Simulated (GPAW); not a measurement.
# CuO (P4/mmm) in GPAW: band structure with r2SCAN+U

Aim: the band structure of CuO with r2SCAN+U.

All numbers are computed with GPAW 26.7.0; they aren't measurements. Logs are shortened: lines on timing, memory, paths and dates and some standing lists are left out, and cuts for length are marked. The log counts tension as positive stress, the text compression.

## 1. Starting point

Symmetry: P4/mmm, No. 123, tetragonal system. The conventional cell has a = 4.161 Å, b = 4.161 Å, c = 3.888 Å, α = 90.00°, β = 90.00°, γ = 90.00°. Cu (site symmetry mmm) is surrounded by 4 O at 1.94 to 2.08 Å. Around Cu (site symmetry 4/mmm) lie 6 O at 1.94 to 2.08 Å. O (site symmetry 4/mmm) has 6 Cu at 1.94 to 2.08 Å as nearest neighbours. Around O (site symmetry mmm) lie 4 Cu at 1.94 to 2.08 Å.

Measurements of this composition are mostly on another form, of space group No. 15.

## 2. Band structure, r2SCAN+U

run.py

```python
from ase.dft.bandgap import bandgap
from ase.io import read, write
from ase.units import GPa
from gpaw import GPAW, PW

atoms = read('CuO.xyz')

calc = GPAW(mode=PW(800),
            xc='MGGA_X_R2SCAN+MGGA_C_R2SCAN',
            kpts={'size': (4, 4, 4), 'gamma': True},
            occupations={'name': 'fermi-dirac', 'width': 0.05},
            setups={'Cu': ':d,4.5'},
            nbands=47,
            convergence={'density': 1e-05, 'energy': 1e-05},
            maxiter=150,
            txt='gpaw.txt')
atoms.calc = calc
energy = atoms.get_potential_energy()
forces = atoms.get_forces()
stress = atoms.get_stress()
calc.write('gs.gpw')
write('result.traj', atoms)
print(f'Energy: {energy:.6f} eV')
print('Forces (eV/A):')
print(forces.round(4))
print('Stress (GPa):', (stress / GPa).round(3))
print('Fermi level:', round(calc.get_fermi_level(), 4), 'eV')
print(f'Gap: {bandgap(calc)[0]:.4f} eV, direct: {bandgap(calc, direct=True)[0]:.4f} eV')

path = atoms.cell.bandpath('GXMGZRAZ,XR,MA', npoints=100, eps=1e-4)
bs_calc = calc.fixed_density(kpts=path, symmetry='off', nbands=66,
                             convergence={'bands': 'CBM+6.0', 'eigenstates': 1e-6}, txt='bands.txt')
bs = bs_calc.band_structure()
bs.write('bs.json')
print(f'Gap on the path: {bandgap(bs_calc)[0]:.4f} eV')
```

CuO.xyz

```xyz
6
Lattice="4.1609370000 0.0000000000 0.0000000000 0.0000000000 4.1609370000 0.0000000000 0.0000000000 0.0000000000 3.8876430000" Properties=species:S:1:pos:R:3 pbc="T T T"
Cu     2.0804685000      0.0000000000      1.9438215000
Cu     0.0000000000      2.0804685000      1.9438215000
Cu     0.0000000000      0.0000000000      0.0000000000
O      0.0000000000      0.0000000000      1.9438215000
O      2.0804685000      0.0000000000      0.0000000000
O      0.0000000000      2.0804685000      0.0000000000
```

Potentials or basis: GPAW PAW data sets (gpaw-data 1.2.1), pw.

Command:

```sh
OMP_NUM_THREADS=1 python run.py
```

gpaw.txt:

```text
__  _  _
 | _ |_)|_||  |
 |__||  | ||/\| - 26.7.0

Input parameters:
  mode=PW(ecut=800.0),
  convergence={'density': 1e-05, 'energy': 1e-05},
  kpts=MonkhorstPack(size=(4, 4, 4), gamma=True),
  maxiter=150,
  nbands=47,
  occupations=Occupations(name='fermi-dirac', width=0.05),
  setups={'Cu': ':d,4.5'},
  xc=XC(name='MGGA_X_R2SCAN+MGGA_C_R2SCAN')

Diagonalizing LCAO Hamiltonian
Converting LCAO to pw mode
    .---------.
   /|         |
  / |         |
 *  |         |
 | Cu         |
 O  .-Cu------.
 | O         /
 |/         /
 Cu---O----*

Atoms  # Å, Bohr magnetons
|   | symbol |        x |        y |        z |    initial magnetic moments |
|---|--------|----------|----------|----------|-----------------------------|
| 0 |     Cu | 2.080468 | 0.000000 | 1.943822 | ( 0.0000,  0.0000,  0.0000) |
| 1 |     Cu | 0.000000 | 2.080468 | 1.943822 | ( 0.0000,  0.0000,  0.0000) |
| 2 |     Cu | 0.000000 | 0.000000 | 0.000000 | ( 0.0000,  0.0000,  0.0000) |
| 3 |      O | 0.000000 | 0.000000 | 1.943822 | ( 0.0000,  0.0000,  0.0000) |
| 4 |      O | 2.080468 | 0.000000 | 0.000000 | ( 0.0000,  0.0000,  0.0000) |
| 5 |      O | 0.000000 | 2.080468 | 0.000000 | ( 0.0000,  0.0000,  0.0000) |

Unit cell  # Å
| periodic |        x |        y |        z |  lengths |    angles |
|----------|----------|----------|----------|----------|-----------|
|      yes | 4.160937 | 0.000000 | 0.000000 | 4.160937 | 90.000000 |
|      yes | 0.000000 | 4.160937 | 0.000000 | 4.160937 | 90.000000 |
|      yes | 0.000000 | 0.000000 | 3.887643 | 3.887643 | 90.000000 |

Number of symmetries: 16
Symmetry operations  # r_c * U_cc + t_c -> r_c
|    | kind |            matrix            |
|----|------|------------------------------|
|  0 |  E   |  1, 0, 0,  0, 1, 0,  0, 0, 1 |
|  1 |  σ   |  1, 0, 0,  0, 1, 0,  0, 0,-1 |
|  2 |  σ   |  1, 0, 0,  0,-1, 0,  0, 0, 1 |
|  3 |  C2  |  1, 0, 0,  0,-1, 0,  0, 0,-1 |
|  4 |  σ   |  0, 1, 0,  1, 0, 0,  0, 0, 1 |
|  5 |  C2  |  0, 1, 0,  1, 0, 0,  0, 0,-1 |
|  6 |  C4  |  0, 1, 0, -1, 0, 0,  0, 0, 1 |
|  7 |  S4  |  0, 1, 0, -1, 0, 0,  0, 0,-1 |
|  8 |  C4  |  0,-1, 0,  1, 0, 0,  0, 0, 1 |
|  9 |  S4  |  0,-1, 0,  1, 0, 0,  0, 0,-1 |
| 10 |  σ   |  0,-1, 0, -1, 0, 0,  0, 0, 1 |
| 11 |  C2  |  0,-1, 0, -1, 0, 0,  0, 0,-1 |
| 12 |  σ   | -1, 0, 0,  0, 1, 0,  0, 0, 1 |
| 13 |  C2  | -1, 0, 0,  0, 1, 0,  0, 0,-1 |
| 14 |  C2  | -1, 0, 0,  0,-1, 0,  0, 0, 1 |
| 15 |  i   | -1, 0, 0,  0,-1, 0,  0, 0,-1 |

BZ-sampling:
  Number of BZ points: 64
  Number of IBZ points: 18

  Monkhorst-Pack size: [4, 4, 4]
  Monkhorst-Pack shift: [0.125, 0.125, 0.125]

K-points  # in reciprocal-cell coordinates
|     |                                coordinates |     weight |
|-----|--------------------------------------------|------------|
|   0 | (  0.00000000,   0.00000000,   0.00000000) | 0.01562500 |
|   1 | (  0.00000000,   0.00000000,   0.25000000) | 0.03125000 |
|   2 | (  0.00000000,   0.00000000,   0.50000000) | 0.01562500 |
|   3 | (  0.25000000,   0.00000000,   0.00000000) | 0.06250000 |
|   4 | (  0.25000000,   0.00000000,   0.25000000) | 0.12500000 |
|   5 | (  0.25000000,   0.00000000,   0.50000000) | 0.06250000 |
|   6 | (  0.25000000,   0.25000000,   0.00000000) | 0.06250000 |
|   7 | (  0.25000000,   0.25000000,   0.25000000) | 0.12500000 |
|   8 | (  0.25000000,   0.25000000,   0.50000000) | 0.06250000 |
|   9 | (  0.50000000,   0.00000000,   0.00000000) | 0.03125000 |
| ... |                                            |            |
|  17 | (  0.50000000,   0.50000000,   0.50000000) | 0.01562500 |

Plane wave coefficients: 3480
Cutoff: 800.0 eV

Spin-components: 1 (collinear spins)
Bands:           47
Projectors:      33
Spin-degeneracy: 2
Datatype:        complex128

Parallelization:
  kpt:    1
  domain: 1
  band:   1

Density:
  Valence electrons: 51.0
  Components: 1
  Grid points: [28 28 27]
  Charge: 0.0  # |e|

Potential:
  Grid points: [28 28 27]

species:
  Cu:
    name:    Copper
    Z:       29.0
    valence: 11
    core:    18
    charge:  0.0  # [|e|]
    Hubbard: {U: 4.5,  # eV
              l: 2,
              scale: True}
    compensation charges:
      type: gauss
      rc: 0.33  # [Å]
      lmax: 2
    cutoffs:
      filter: 2.06  # [Å]
      core: 2.43  # [Å]
    projectors
    | kind |    occ | energy [eV] | rcut [Å] |
    |------|--------|-------------|----------|
    |   4s |  1.000 |      -4.609 |    1.164 |
    |   4p |  0.000 |      -0.698 |    1.164 |
    |   3d | 10.000 |      -5.039 |    1.058 |
    |    s |        |      22.603 |    1.164 |
    |    p |        |      26.513 |    1.164 |
    |    d |        |      22.172 |    1.058 |

    Using partial waves for Cu as LCAO basis

  O:
    name:    Oxygen
    Z:       8.0
    valence: 6
    core:    2
    charge:  0.0  # [|e|]
    compensation charges:
      type: gauss
      rc: 0.21  # [Å]
      lmax: 2
    cutoffs:
      filter: 1.17  # [Å]
      core: 0.83  # [Å]
    projectors
    | kind |    occ | energy [eV] | rcut [Å] |
    |------|--------|-------------|----------|
    |   2s |  2.000 |     -23.961 |    0.688 |
    |   2p |  4.000 |      -9.029 |    0.598 |
    |    s |        |       3.251 |    0.688 |
    |    p |        |      18.182 |    0.598 |
    |    d |        |       0.000 |    0.619 |

    Using partial waves for O as LCAO basis

Reference energy: -141186.912427  # eV

eigensolver:
  PPCG
  Converge bands: occupied
  niter=2

density mixing:
  MSR1-Mixer
  Pratt-step length: 0.05
  Maximum mixing coefficient: 0.75
  Old densities: 10
  SVD Regularization: 0.005
  Good broyden scale: 1.0
  Trust region scale: 1.0
  Backstep threshold: 4.0
  History deletion threshold: 6.0
  Fourier metric: weight=20.0, sigma=0.015

occupation numbers:
  Fermi-Dirac:
    width: 0.0500  # eV

poisson solver:
  ecut: 6400.0  # eV

xc functional:
  name: MGGA_X_R2SCAN+MGGA_C_R2SCAN with 2 nearest neighbor stencil

convergence criteria:
- Maximum integral of absolute [dens]ity change: 1e-05 electrons / valence electron
- Maximum [total energy] change in last 3 cyles: 1e-05 eV / valence electron
- Maximum integral of absolute [eigenst]ate change: 4e-08 eV^2 / valence electron
maximum number of iterations: 150

SCF iterations
|iter     | |      energy | eigst |  dens |
|---------|-|-------------|-------|-------|
|iter:   1| |  -62.230909 | +0.32 |       |
|iter:   2| |  -51.849280 | -0.97 | -0.96 |
|iter:   3| |  -49.610968 | -1.03 | -1.02 |
|iter:   4| |  -49.154024 | -2.10 | -1.25 |
|iter:   5| |  -49.160208 | -3.15 | -1.52 |
|iter:   6| |  -49.220077 | -2.77 | -1.64 |
|iter:   7| |  -49.238785 | -2.79 | -1.90 |
|iter:   8| |  -49.238907 | -4.48 | -2.67 |
|iter:   9| |  -49.239489 | -4.65 | -2.87 |
|iter:  10| |  -49.239332 | -5.47 | -3.09 |
|iter:  11| |  -49.239333c| -6.76 | -3.82 |
|iter:  12| |  -49.239327c| -7.11 | -4.13 |
|iter:  13| |  -49.239325c| -8.29c| -4.61 |
|iter:  14| |  -49.239324c| -7.49c| -5.04c|

Converged in 14 steps
Energy contributions relative to reference atoms: (reference = -141186.912427)

Energy contributions:
  Kinetic:          73.444709
  Coulomb:         -70.701179
  Zero:              0.539765
  External:          0.000000
  Xc:              -52.501199
  Entropy:          -0.042840
  Spinorbit:         0.000000
  ----------------------------
  Free energy:     -49.260744
  Extrapolated:    -49.239324

dipole moment: (-41.012191, -41.012191, -30.133766)  # |e|*Ang

Fermi level: 4.306
Eigenvalues  # (at kpt = [0.000, 0.000, 0.000])
| band index |      eig [eV] | occ [0-2] |
|------------|---------------|-----------|
|          0 |       -16.344 |     2.000 |
|        ... |               |           |
|         19 |         1.586 |     2.000 |
|         20 |         1.622 |     2.000 |
|         21 |         1.622 |     2.000 |
|         22 |         1.749 |     2.000 |
|         23 |         2.504 |     2.000 |
|         24 |         2.624 |     2.000 |
|         25 |         2.896 |     2.000 |
|         26 |         2.896 |     2.000 |
|         27 |         6.103 |     0.000 |
|         28 |        11.626 |     0.000 |
|         29 |        13.031 |     0.000 |
|         30 |        14.013 |     0.000 |
|         31 |        14.013 |     0.000 |
|         32 |        16.050 |     0.000 |
|         33 |        16.958 |     0.000 |
|         34 |        18.326 |     0.000 |
|        ... |               |           |
|         46 |        26.833 |     0.000 |

No gap
No difference between direct/indirect transitions

Forces  # eV/Ang
|        x |        y |       z |
|----------|----------|---------|
|  0.00000 |  0.00000 | 0.00000 |  # Cu   0
|  0.00000 |  0.00000 | 0.00000 |  # Cu   1
| -0.00000 | -0.00000 | 0.00000 |  # Cu   2
|  0.00000 |  0.00000 | 0.00000 |  # O    3
|  0.00000 | -0.00000 | 0.00000 |  # O    4
| -0.00000 |  0.00000 | 0.00000 |  # O    5

Stress tensor  # eV/Ang^3
|        x |        y |        z |
|----------|----------|----------|
| 0.016194 | 0.000000 | 0.000000 |
| 0.000000 | 0.016194 | 0.000000 |
| 0.000000 | 0.000000 | 0.028199 |

# Writing to gs.gpw (mode='')
```

Run time: 14 min. Hardware: 1 thread of Arm Neoverse V1, shared host; peak memory 0.85 GiB.

Results:

| Item | Value |
| --- | --- |
| Free energy | -49.2607 eV |
| Pressure | -3.2 GPa |
| Band gap along the path | none (metal or under the smearing width) |

Levels at the corners of the path, in eV from the Fermi level:
```tsv
point	band 24	band 25	band 26	band 27	band 28	band 29
Γ	-1.80	-1.68	-1.41	-1.41	1.80	7.32
X	-1.76	-1.38	-0.86	-0.65	4.42	4.74
M	-0.75	-0.75	-0.75	1.00	4.15	7.11
Γ	-1.80	-1.68	-1.41	-1.41	1.80	7.32
Z	-0.77	-0.56	-0.56	-0.03	5.57	7.53
R	-0.76	-0.56	1.21	1.29	5.09	7.34
A	1.21	1.25	1.34	1.34	2.53	8.05
Z	-0.77	-0.56	-0.56	-0.03	5.57	7.53
X	-1.76	-1.38	-0.86	-0.65	4.42	4.74
R	-0.76	-0.56	1.21	1.29	5.09	7.34
M	-0.75	-0.75	-0.75	1.00	4.15	7.11
A	1.21	1.25	1.34	1.34	2.53	8.05
```

Caveat: the k mesh is coarse (spacing up to 0.40 Å⁻¹), so the values aren't converged; with this Cu data set, volumes or pressures lay over 1.5 % or 2 GPa off other programs in two to four cells of ten; the PAW data sets were made with another functional, which shifts forces and pressure a little; an odd number of electrons without spin polarisation forces a metal; a magnetic or distorted state may lie lower; the run has no spin polarisation; U without spin polarisation on a metal has little footing.
